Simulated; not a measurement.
## Nb₃Te₄: the relaxed cell by functional

The starting cell is an entry of the Crystallography Open Database (1964):

```xyz
14
Lattice="10.6710 0.0000 0.0000 -5.3355 9.2414 0.0000 0.0000 0.0000 3.6468" Properties=species:S:1:pos:R:3 pbc="T T T"
Nb    4.6595    0.9602    0.9117
Nb    1.4982    4.5153    2.7351
Nb    7.5097    3.5552    0.9117
Nb    0.6760    8.2812    2.7351
Nb    3.8373    4.7260    0.9117
Nb   -2.1742    5.6862    2.7351
Te    2.1593    2.5238    0.9117
Te   -1.1060    3.1319    2.7351
Te    7.4057    0.6081    0.9117
Te    3.1762    6.7175    2.7351
Te    6.4415    6.1095    0.9117
Te   -2.0702    8.6333    2.7351
Te    5.3355    3.0805    2.7351
Te    0.0000    6.1609    0.9117
```

Atoms and cell were relaxed at zero pressure with plane-wave PAW DFT (one set of PAW datasets, made under PBE, for all functionals; 420 eV; 4×4×9 Γ-centred mesh, fermi-dirac occupations of width 0.100 eV; no spin polarisation, no spin-orbit coupling, no dispersion correction), keeping the symmetry (P6_3/m, No. 176).

What cells and energies do LDA, PBEsol, PBE give?

The relaxed conventional cells:

```
functional   a (Å)  c (Å)  volume (Å³/atom)  formation energy (eV/atom)
       LDA  10.579  3.575             24.75                      -0.499
    PBEsol  10.662  3.595             25.28                      -0.498
       PBE  10.823  3.649             26.44                      -0.467
 the entry  10.671  3.647             25.69                           –
```

LDA gives the smallest volume and PBE the largest, 6.9 % more, the usual order, since LDA overbinds and PBE's gradient terms loosen the lattice. Against the entry's volume: LDA -3.7 %, PBEsol -1.6 %, PBE +2.9 %. No verdict is drawn from this: the entry is old or was flagged in a check, so the entry may be off as well as the functionals. The formation energies span 0.03 eV an atom.

Caveats: each relaxation keeps the start's symmetry, so a distorted cell may lie lower; computed cells are at 0 K with fixed nuclei, while the entry holds thermal expansion, often some tenths of a per cent in volume and more in soft crystals; no spin-orbit coupling, which moves formation energies of heavy elements; formation energies are at zero smearing against the elements' usual phases under the same functional, gases as free molecules, uncorrected.

Cost: 4 timed runs behind this (inputs of 14 atoms) took 65 s to 1.7 min of wall time each, on 4 threads of Intel Xeon Platinum 8488C (Sapphire Rapids). Launch command: `dft run input.yaml --threads 4 --pin off --max-ram 10240MiB --backend cpu --events-out ev --progress --plain --runs-dir out`. The hosts were shared with other jobs. The program was a development build.
